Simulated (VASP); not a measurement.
# Fe2Ge (P6/mmm) in VASP: reference runs, part 2 of 2

VASP 6.6.1.

**3. Single point, PBE, collinear spin, ferromagnetic start (atoms moved at random, drawn with an rms of 0.05 Å)**

The input, INCAR:

```
SYSTEM = Fe2Ge
PREC = Accurate
ENCUT = 520
EDIFF = 1E-7
ISMEAR = -1
SIGMA = 0.05
LREAL = .FALSE.
LASPH = .TRUE.
NELM = 150
ALGO = Normal
ISIF = 2
LWAVE = .FALSE.
LCHARG = .FALSE.
ISPIN = 2
MAGMOM = 0 3 3
LORBIT = 11
LMAXMIX = 4
GGA = PE
NBANDS = 26
```

The input, KPOINTS:

```
regular mesh
0
G
  7 7 10
  0 0 0
```

The input, POSCAR:

```
Fe2Ge
1.0
    4.1636340796      0.0000000000      0.0000000000
   -2.0818170398      3.6058128850      0.0000000000
    0.0000000000      0.0000000000      2.6264660000
Ge Fe
1 2
Direct
    0.0042280000     -0.0022510000     -0.0070490000
    0.3412070000      0.6679740000      0.4910000000
    0.6738800000      0.3464490000      0.5076670000
```

Potentials or basis: VASP PAW PBE potentials, release 64 (Ge_d, Fe).

On the command line:

```sh
> cat potpaw_PBE.64/Ge_d/POTCAR potpaw_PBE.64/Fe/POTCAR > POTCAR
> mpirun -np 1 vasp_std > vasp.out
```

OUTCAR:

```text
SYSTEM = Fe2Ge
   PREC = Accurate
   ENCUT = 520
   EDIFF = 1E-7
   ISMEAR = -1
   LREAL = .FALSE.
   LASPH = .TRUE.
   NELM = 150
   ISIF = 2
   ISPIN = 2
   LORBIT = 11
   GGA = PE

 ion  position               nearest neighbor table
   1  0.004  0.998  0.993-   3 2.67   3 2.71   2 2.73   2 2.73   3 2.73   2 2.74   2 2.74   2 2.75
                             2 2.75   3 2.76   3 2.77   3 2.80
   2  0.341  0.668  0.491-   3 2.36   3 2.41   3 2.45   1 2.73   1 2.73   1 2.74   1 2.74   1 2.75
                             1 2.75
   3  0.674  0.346  0.508-   2 2.36   2 2.41   2 2.45   1 2.67   1 2.71   1 2.73   1 2.76   1 2.77
                             1 2.80

  LATTYP: Found a hexagonal cell.
 ALAT       =     4.1636340796
 C/A-ratio  =     0.6308109574
[... 1618 lines left out ...]
      direct lattice vectors                 reciprocal lattice vectors
     4.163634080  0.000000000  0.000000000     0.240174804  0.138664988  0.000000000
    -2.081817040  3.605812885  0.000000000     0.000000000  0.277329976  0.000000000
     0.000000000  0.000000000  2.626466000     0.000000000  0.000000000  0.380739747

 POSITION                                       TOTAL-FORCE (eV/Angst)
 -----------------------------------------------------------------------------------
     -2.05953      3.59770      2.60795        -0.016473      0.162578      0.019976
      0.03006      2.40859      1.28959        -0.216477      0.253308     -0.242110
      2.08455      1.24923      1.33337         0.232950     -0.415886      0.222134
 -----------------------------------------------------------------------------------
    total drift:                                0.000413     -0.000188      0.000446

  FREE ENERGIE OF THE ION-ELECTRON SYSTEM (eV)
  ---------------------------------------------------
  free  energy   TOTEN  =       -20.3591880810 eV

  energy  without entropy=      -20.3394657313  energy(sigma->0) =      -20.34932691

 total charge

# of ion       s       p       d       tot
------------------------------------------
    1        1.099   1.175  10.085  12.359
    2        0.418   0.431   6.327   7.176
    3        0.419   0.432   6.328   7.178
--------------------------------------------------
tot          1.936   2.038  22.739  26.713

 magnetization (x)

# of ion       s       p       d       tot
------------------------------------------
    1        0.041  -0.038   0.001   0.003
    2        0.003   0.010   2.475   2.489
    3        0.003   0.010   2.473   2.487
--------------------------------------------------
tot          0.048  -0.018   4.950   4.979
```

OSZICAR:

```text
N       E                     dE             d eps       ncg     rms          rms(c)
DAV:   1     0.204843084285E+03    0.20484E+03   -0.13564E+04 28316   0.264E+03
DAV:   2     0.424406446121E+01   -0.20060E+03   -0.18591E+03 25592   0.440E+02
DAV:   3    -0.210399975235E+02   -0.25284E+02   -0.24085E+02 27070   0.126E+02
DAV:   4    -0.217686075404E+02   -0.72861E+00   -0.72683E+00 29528   0.254E+01
DAV:   5    -0.217780740492E+02   -0.94665E-02   -0.94654E-02 29420   0.267E+00    0.142E+01
DAV:   6    -0.217449267162E+02    0.33147E-01   -0.14589E+01 30394   0.517E+01    0.125E+01
DAV:   7    -0.203619585997E+02    0.13830E+01   -0.31890E+00 30540   0.299E+01    0.491E+00
DAV:   8    -0.203814382227E+02   -0.19480E-01   -0.24729E-01 37050   0.508E+00    0.315E+00
DAV:   9    -0.204395838614E+02   -0.58146E-01   -0.66691E-01 32950   0.112E+01    0.423E+00
DAV:  10    -0.203592683504E+02    0.80316E-01   -0.34846E-01 33328   0.786E+00    0.742E-01
DAV:  11    -0.203592607264E+02    0.76239E-05   -0.93435E-03 35974   0.103E+00    0.254E-01
DAV:  12    -0.203591537022E+02    0.10702E-03   -0.11975E-03 34636   0.452E-01    0.973E-02
DAV:  13    -0.203591894278E+02   -0.35726E-04   -0.14528E-04 29906   0.154E-01    0.354E-02
DAV:  14    -0.203591876950E+02    0.17327E-05   -0.16239E-05 36986   0.564E-02    0.184E-02
DAV:  15    -0.203591883502E+02   -0.65518E-06   -0.29438E-06 34482   0.242E-02    0.750E-03
DAV:  16    -0.203591882372E+02    0.11301E-06   -0.23565E-07 22134   0.525E-03    0.222E-03
DAV:  17    -0.203591880980E+02    0.13922E-06   -0.18080E-07 14066   0.667E-03    0.978E-04
DAV:  18    -0.203591880810E+02    0.17021E-07   -0.27428E-08 13696   0.217E-03
   1 F= -.20359188E+02 E0= -.20349327E+02  d E =-.197223E-01  mag=     5.0609
```

Run time: 4.7 min. Hardware: 1 thread of Intel Xeon 6975P-C (Granite Rapids), shared host; peak memory 0.45 GiB.

What came out:

- Free energy: -20.3592 eV
- Pressure: 0.2 GPa
- Largest force: 0.526 eV/Å
- Band gap on the k mesh: none (metal or under the smearing width)
- Net moment: 5.06 μB per cell
- Site moments: Ge +0.00; Fe +2.49 μB
- Valence electrons inside the program's atomic spheres: Ge 12.36; Fe 7.18

Forces on the atoms (eV/Å):
```
Ge  -0.016  0.163  0.020
Fe  -0.216  0.253 -0.242
Fe   0.233 -0.416  0.222
```

Levels at points of the mesh, in eV from the Fermi level:
Spin up:
| k point | band 14 | band 15 | band 16 | band 17 | band 18 | band 19 | band 20 | band 21 | band 22 | band 23 |
| --- | --- | --- | --- | --- | --- | --- | --- | --- | --- | --- |
| (0.00, 0.00, 0.00) | -2.31 | -1.60 | -1.49 | 0.23 | 1.93 | 2.05 | 2.75 | 2.92 | 7.07 | 7.79 |
| (0.00, 0.00, 0.50) | -2.41 | -2.39 | -0.60 | -0.37 | 3.53 | 3.67 | 4.60 | 6.06 | 7.68 | 8.00 |
Spin down:
```tsv
k point	band 9	band 10	band 11	band 12	band 13	band 14	band 15	band 16
(0.00, 0.00, 0.00)	-2.58	-1.36	-1.20	-1.17	0.47	0.58	0.80	1.44
(0.00, 0.00, 0.50)	-1.85	-1.25	-0.97	-0.84	-0.82	-0.35	-0.33	1.10
```
